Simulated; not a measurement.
# MgPd: the change of pressure with volume per atom

Periodic Kohn-Sham DFT of a crystal at fixed atoms; pressure and stress are positive in compression; the energy is the free energy less that of spherical unpolarised free atoms; site moments are those in the method's own spheres, positive along +z. The results are calculated, by an electronic-structure code.

Cell of the first row (space group Pm-3m, No. 221):
```
cell vectors (Å)
   3.0955     0.0000     0.0000
   0.0000     3.0955     0.0000
   0.0000     0.0000     3.0955
atoms (fractions of the cell vectors)
Mg  0.00000  0.00000  0.00000
Pd  0.50000  0.50000  0.50000
```

Settings of every row: method frozen-core PAW; functional PBEsol; relativity scalar; k mesh 12x12x12; filling fermi-dirac; smearing width 0.03 eV; wave cutoff 420 eV; paw set soft_2.

Atom start moment: 0 on all atoms.

Limits: PAW files made with PBE.

| row | volume per atom (Å³) | pressure (GPa) |
| --- | --- | --- |
| 1 | 14.831 | 5.148 |
| 2 | 15.146 | 2.577 |
| 3 | 15.462 | 0.281 |
| 4 | 15.619 | -0.774 |
| 5 | 15.777 | -1.771 |
| 6 | 15.935 | ? |
| 7 | 16.093 | -3.603 |
| 8 | 16.408 | -5.237 |
| 9 | 16.724 | -6.695 |

Question: what pressure should row 6 give?

Worked fit of pressure. Take u = (V_r/V)^(2/3) − 1 with V_r = 15.698 Å³ an atom, which is twice the finite (Eulerian) strain; such expansions in the strain, on which the Birch-Murnaghan equation of state is built, carry the rest volume and the bulk modulus. The shown rows have u = 0.0386, 0.02415, 0.01015, 0.00337, -0.00334, -0.01643, -0.02906, -0.04133. Least squares give pressure = −1.2784 + 148.763 × u + 444.06 × u² + 384 × u³ GPa; a parabola predicts inner rows, each left out in turn, worse (root mean square 0.0065 against 0.0029 GPa). The rows lie off it by 0.000, -0.002, 0.003, -0.002, -0.001, 0.001, -0.001, 0.000. The pressure vanishes at u = 0.0084, or V = 15.5 Å³ an atom, and there the bulk modulus at fixed shape and fractions is B = −V dP/dV = (2/3)(1 + u) dP/du = 105 GPa. The withheld row has u = -0.00994, so the fit gives −1.2784 + 148.763 × (-0.00994) + 444.06 × (-0.00994)² + 384 × (-0.00994)³ = -2.714 GPa.

The calculation gave -2.713 GPa. The fit lies 0.001 GPa (0.0084 % of the column's range) below it, one unit of the last digit.

Cost: 9 timed runs behind this (inputs of 2 atoms) needed 2.9 to 9.5 s of wall time each (median 2.9 s), on one thread of Arm Neoverse V2. Launch command: `dft run input.yaml --threads 1 --pin off --max-ram 3072MiB --backend cpu --events-out ev --progress --plain --runs-dir out`. The hosts were shared, and the program was a development build.
